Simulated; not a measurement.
Set up this calculation, as the native input.

- Task: relaxation of cell and atoms
- Functional: PBEsol
- Potentials or basis: built-in PAW
- Cutoff: 420 eV (not typed: the program's choice for these potentials)
- k mesh: 5 × 5 × 5
- Occupations: fermi-dirac, width 0.05 eV
- Spin: no spin polarisation

The system is TaF3.

```
Ta F
1.0
     3.90120    0.00000    0.00000
     0.00000    3.90120    0.00000
     0.00000    0.00000    3.90120
Ta F
1 3
Direct
  0.00000 0.00000 0.00000
  0.00000 0.00000 0.50000
  0.00000 0.50000 0.00000
  0.50000 0.00000 0.00000
```

One way to write it, as run:

input.yaml

```yaml
crystal:
  lattice:
    - [3.9012, 0.0, 0.0]
    - [0.0, 3.9012, 0.0]
    - [0.0, 0.0, 3.9012]
  atoms:
    - { symbol: Ta, position: [0.0, 0.0, 0.0] }
    - { symbol: F, position: [0.0, 0.0, 0.5] }
    - { symbol: F, position: [0.0, 0.5, 0.0] }
    - { symbol: F, position: [0.5, 0.0, 0.0] }
hamiltonian:
  xc: pbesol
  pseudopotentials: { kind: paw }
kpoints:
  mp_grid: { grid: [5, 5, 5] }
scf:
  occupations: { method: fermi_dirac, width: 0.05 }
output:
  forces: true
  stress: true
  eigenvalues: true
  write_density: true
  write_potential: true
  elf: true
  volumetric_format: npy
relax:
  f_tol: 0.01
  max_steps: 40
  cell: { stress_tol: 0.05 }
```

Potentials or basis: built-in PAW.

The run is started by

```sh
$ dft run input.yaml --threads 2 --pin off --max-ram 5632MiB --backend cpu --events-out ev --progress --plain --runs-dir out
```

It gave:

```yaml
Relaxed_volume: 16.91 Å³/atom
Relaxed_cell: a = 4.074 Å, b = 4.074 Å, c = 4.074 Å, α = 90.00°, β = 90.00°, γ = 90.00°
Space_group_after_relaxing_to_0.05_Å: Pm-3m (No. 221)
Energy_gained_by_relaxing: 117.5 meV/atom
Ionic_steps: 8
Pressure_after_relaxing: 0.0 GPa
Band_gap_on_the_k_mesh: none (metal or under the smearing width)
```

Caveat: the plane-wave basis is chosen anew once the cell has moved, so the energies of steps on either side of that aren't comparable; the pressure holds a Pulay correction of +0.6 GPa for the finite cutoff; the PAW data sets come from PBE, with cores solved anew for the run's functional, which leaves a small shift of forces and pressure.

It took 5.8 s on 2 threads of Arm Neoverse V1, on a shared host, peak memory 0.32 GiB.
